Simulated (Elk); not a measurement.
An Elk run on NbRe with settings drawn from a wide range, so not all are converged; totals and levels move with the basis, and no second program has checked them. Method: DFT, AM05, all-electron APW+lo, Dirac cores, scalar-relativistic bands in Elk 11.2.3 with local patches. Elk's input is in atomic units.

Command: `OMP_NUM_THREADS=1 elk` The run took 2.1 min on 1 thread of Intel(R) Xeon(R) Platinum 8488C (Sapphire Rapids), with other jobs on the host, peak memory 0.11 GiB.

```
tasks
  0
  110
  115
  21

xctype
  30

rgkmax
  6.5

gmaxvr
  14

lmaxapw
  8

lmaxo
  8

lmaxi
  3

nrmtscf
  2

nempty
  8

epspot
  1e-05

epsengy
  1e-05

maxscl
  100

swidth
  0.004

stype
  1

lradstp
  2

mixtype
  3

hmaxvr
  6

tforce
  .false.

sppath
  './'

avec
  3.01100351106 -4.27395948333 0.00000000000
  3.01100351106 4.27395948333 0.00000000000
  0.00000000000 0.00000000000 8.56101303147

atoms
  2
  'Nb.in'
  1
  0.000000000000 0.000000000000 0.000000000000   0.000 0.000 0.000
  'Re.in'
  1
  0.500000000000 0.500000000000 0.500000000000   0.000 0.000 0.000

ngridk
  13 13 7

plot1d
  9 30
  0.0000000000 0.0000000000 0.0000000000
  -0.5000000000 0.5000000000 0.0000000000
  -0.3740799846 0.6259200154 0.0000000000
  0.3740799846 0.3740799846 0.0000000000
  0.0000000000 0.0000000000 0.0000000000
  0.0000000000 0.0000000000 0.5000000000
  0.3740799846 0.3740799846 0.5000000000
  -0.3740799846 0.6259200154 0.5000000000
  -0.5000000000 0.5000000000 0.5000000000
```

Muffin-tin radii in the species files: Re 2.05, Nb 1.90 bohr.

Structure from Materials Project entry mp-1220322 (possibly hypothetical), not relaxed further.

Spin–orbit coupling is left out, though it moves levels of the heavy atoms by tenths of an eV or more.

Question: What does the run give?

Answer: It converged; total energy -20525.2987 Ha, charge error 0.0000 e; sphere charges Nb1 37.01, Re2 71.26 e; gap none; Nb1 core levels 1s 18771.7, 2s 2623.0, 2p1/2 2407.9, 2p3/2 2312.3, 3s 434.3, 3p1/2 353.4, 3p3/2 337.9, 3d3/2 194.6, 3d5/2 191.7 eV below the Fermi level; 18 SCF iterations.
